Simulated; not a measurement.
HgS:

```
Hg S
1.0
     0.00000    2.92585    2.92585
     2.92585    0.00000    2.92585
     2.92585    2.92585    0.00000
Hg S
1 1
Direct
  0.00000 0.00000 0.00000
  0.75000 0.75000 0.75000
```

Measurements of this composition are mostly on another form, of space group No. 152.

Base run:

| Item | Value |
| --- | --- |
| Program | unnamed code |
| Functional | PBE |
| Potentials or basis | built-in PAW |
| Cutoff | 420 eV (not typed: the program's choice for these potentials) |
| k mesh | 8 × 8 × 8 |
| Occupations | fermi-dirac, width 0.05 eV |
| Spin | no spin polarisation |

Its results: band gap on the k mesh none (metal or under the smearing width); pressure 4.3 GPa.

Q: The run is repeated on the same cell with these changes: functional from PBE to LDA. What comes out?

A: Band gap on the k mesh none (metal or under the smearing width); pressure -1.3 GPa.

LDA binds more tightly than PBE, so the same cell stands under less pressure.

Caveats: spin-orbit coupling is left out, which moves the levels of the heavy elements; the PAW data sets come from PBE, with cores solved anew for the run's functional, which leaves a small shift of forces and pressure (some runs).

Wall times with 2 atoms in the input: PBE band structure, 4.7 s; LDA band structure, 6.7 s. They ran on one thread of Intel Xeon at 2.3 GHz. The times give a sense of scale, and aren't a controlled comparison. The hosts were shared, so the times are rough. The program was a development build.
